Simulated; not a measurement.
**Ge$_{2}$Pt (Pnnm), stationary points along a deformation path**

These are results of DFT PBE, scalar-relativistic, plane waves, PAW, not measurements. Cutoff 420 eV, Γ-centred 10×8×18 k-points, Gaussian smearing of 0.15 eV. Spin–orbit coupling is left out, which can shift energies with elements as heavy as these. No spin polarisation. Energies are free energies at this smearing, counted from the undisturbed cell; pressure is positive in compression.

Reference structure (relaxed at this level; it needn't be the usual structure):

```
Ge Pt
1.0
     5.82482    0.00000    0.00000
     0.00000    6.27297    0.00000
     0.00000    0.00000    2.99810
Ge Pt
4 2
Direct
  0.16929 0.62766 0.00000
  0.83071 0.37234 0.00000
  0.33071 0.12766 0.50000
  0.66929 0.87234 0.50000
  0.00000 0.00000 0.00000
  0.50000 0.50000 0.50000
```

At fixed volume and fractional coordinates, lengths along (0.000, 0.000, 1.000) are scaled against those across it; ρ is that ratio over its starting value. V = 18.258 Å³/atom. Δσ is the stress along the axis less the mean stress across it (compression positive).

| ρ | ΔE (meV/atom) | Δσ (GPa) | space group |
| --- | --- | --- | --- |
| 0.850 | 133.8 | 23.66 | Pnnm |
| 0.920 | 31.6 | 10.60 | Pnnm |
| 1.000 | 0.0 | -0.06 | Pnnm |
| 1.100 | 30.7 | -8.06 | Pnnm |
| 1.200 | 108.6 | -15.80 | Pnnm |

Problem. How does the stress give the slope of the energy, and where is the energy stationary?

Solution. Along the path d ln(length) is 2/3 d ln ρ on the axis and −1/3 d ln ρ across it, so dE/d ln ρ = −(2/3) V Δσ: the energy falls with ρ where Δσ is positive. Δσ vanishes or changes sign between ρ = 0.920 and 1.000, a minimum (near 1.00 by linear interpolation). Pairs of stationary points between two samples would go unseen, and could change a minimum read from distant neighbours into a maximum.

Problem. Integrate that slope from ρ = 1 to 1.200 by the trapezoid rule.

Solution. With V/N in Å³ and 1 eV/Å³ = 160.2 GPa the slopes at ρ = 1.000, 1.100, 1.200 are 5, 612, 1200 meV/atom per unit of ln ρ. The steps add 29.4 + 78.9 = 108.3 meV/atom, against 108.6 from the energies; the trapezoid rule misses the curvature of the slope within each step.

Forces appear on the atoms along this scan, and letting them relax would lower the energy and soften the response. In a metal these slopes depend on the k mesh and the smearing.

Cost: 5 runs of about 2.3 core-minutes in all, on AMD EPYC 9R45 (Zen 5) (shared hosts).